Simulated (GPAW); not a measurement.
Au:

```xyz
1
Lattice="0.0000 2.0350 2.0350 2.0350 0.0000 2.0350 2.0350 2.0350 0.0000" Properties=species:S:1:pos:R:3 pbc="T T T"
Au    0.0000    0.0000    0.0000
```

* Program: GPAW 26.7.0
* Task: relaxation of cell and atoms
* Functional: PBEsol
* Potentials or basis: PAW data sets generated in the run's folder for this functional
* Cutoff: 600 eV
* Basis: pw
* k mesh: 11 × 11 × 11
* Occupations: fermi-dirac, width 0.05 eV
* Spin: no spin polarisation

At the start: pressure 4.7 GPa; volume 16.85 Å³/atom.

Task: How do energy, volume and symmetry change on relaxing?

Result: Over 3 steps the energy falls by 6.3 meV/atom and the volume is 17.28 Å³/atom (+2.5 %); space group Fm-3m (No. 225, to 0.05 Å).

Step by step:
| step | energy change (eV) | largest force (eV/Å) | pressure (GPa) | volume (Å³) |
| --- | --- | --- | --- | --- |
| 1 | 0.0000 | 0.0000 | 4.67 | 16.85 |
| 2 | -0.0062 | 0.0000 | 0.70 | 17.21 |
| 3 | -0.0063 | 0.0000 | 0.03 | 17.28 |

Final structure:
```
Au
1.0
     0.00000    2.05191    2.05191
     2.05191    0.00000    2.05191
     2.05191    2.05191    0.00000
Au
1
Direct
  0.00000 0.00000 0.00000
```

Caveat: with this Au data set, volumes or pressures lay over 1.5 % or 2 GPa off other programs in two to four cells of ten; the real-space grid changes only in steps as the cell moves.

The PBEsol cell relaxation behind this took 26 s (wall time) on one thread of Intel Xeon Platinum 8488C (Sapphire Rapids). The host was shared with other jobs, which can slow a run.
